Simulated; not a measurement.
**Phonons of CdS**

Method: r²SCAN, scalar-relativistic; no spin polarisation; PAW, 500 eV, Gaussian smearing of 0.05 eV; PAW files: the program's generated set soft_2.

```
Cd S
1.0
     4.16431    0.00000    0.00000
    -2.08215    3.60640    0.00000
     0.00000    0.00000    6.76525
Cd S
2 2
Direct
  0.33333 0.66667 0.00402
  0.66667 0.33333 0.50402
  0.33333 0.66667 0.38098
  0.66667 0.33333 0.88098
```

The chain of runs began from a cell as deposited in COD, expanded in volume.

Force constants come from finite displacements in a 2×2×1 supercell (the unit cell's 6×6×4 k-mesh, folded to it); the long-range dipole term is not included. Points in reciprocal vectors of this cell: Γ = (0.000, 0.000, 0.000), M = (0.500, 0.000, 0.000), K = (0.333, 0.333, 0.000), A = (0.000, 0.000, 0.500), L = (0.500, 0.000, 0.500), H = (0.333, 0.333, 0.500).

The supercell isn't repeated along every axis, so wave vectors with a part along such an axis can't be had from it and are left out, and thermodynamic sums miss that dispersion.

Frequencies at the named points (cm⁻¹, imaginary ones negative):
```tsv
point	ω (cm⁻¹)
Γ	0 0 0 42 42 134 223 231 231 245 245 295
M	41 55 61 71 126 138 249 253 269 273 286 295
K	60 60 78 90 125 125 263 263 275 275 275 292
```

(1) Is the structure dynamically stable along this path, and where does the spectrum end?

(2) What does the harmonic approximation give for the vibrational free energy, entropy and heat capacity?

Answers:

(1) Yes: no branch is imaginary beyond numerical noise. The highest frequency is 295 cm⁻¹, at Γ. Points that don't fit the supercell are interpolated. The crystal has a gap, so without the dipole term Γ lacks its LO–TO splitting and the top of the spectrum may be off.

(2) Zero-point energy 31.9 meV/atom.
```
T (K)  F_vib (meV/atom)  S (J/K per mole of atoms)  C_V (J/K per mole of atoms)
  100              25.5                       14.1                         15.3
  200               3.8                       27.1                         21.4
  300             -29.2                       36.1                         23.2
  400             -70.4                       42.9                         23.9
  500            -117.7                       48.3                         24.3
  600            -170.2                       52.8                         24.5
  700            -226.9                       56.5                         24.6
  800            -287.2                       59.8                         24.7
  900            -350.8                       62.7                         24.7
 1000            -417.2                       65.4                         24.8
```

The highest mode, 295 cm⁻¹, is worth 420 K. At 300 K the heat capacity has reached 93 % of the classical limit 3R = 24.9 J/K per mole of atoms: a mode at k_BT already holds 92 % of its classical share, and one at 1.5 k_BT 83 %.

Run time: 5.2 min on 4 threads of Intel(R) Xeon(R) Processor @ 2.50GHz (Skylake/Cascade Lake) (shared host), peak memory 2.9 GiB.

